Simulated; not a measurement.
The system is TiOs.

```
CELL_PARAMETERS angstrom
3.08000 0.00000 0.00000
0.00000 3.08000 0.00000
0.00000 0.00000 3.08000
ATOMIC_POSITIONS crystal
Os 0.00000 0.00000 0.00000
Ti 0.50000 0.50000 0.50000
```

Program: an electronic-structure code. Alike in all runs: task projected density of states; potentials or basis built-in PAW; no spin polarisation; cell as given; k mesh 5 × 5 × 5; smearing fermi-dirac 0.05 eV.

Question: Order these runs on this cell by their band gap on the k mesh, lowest first.
A. level HSE06; cutoff (eV) 420
B. level PBE0; cutoff (eV) 420
C. level r2SCAN0; cutoff (eV) 500

Answer: A (0.49 eV), B (1.13 eV), C (1.32 eV).

Caveats: odd divisions of the mesh miss points on the zone boundary, where band edges often lie, so the gap on the mesh can be too wide; spin-orbit coupling is left out, which moves the levels of the heavy elements; the density of states is complete only up to the lowest level of the last band computed.

A k mesh can miss the band edges.

Timing: 3 timed runs behind this (inputs of 2 atoms) took 13 to 17 s of wall time each, on 2 threads of Arm Neoverse V1. The hosts were shared, so the times are rough. The program was a development build.
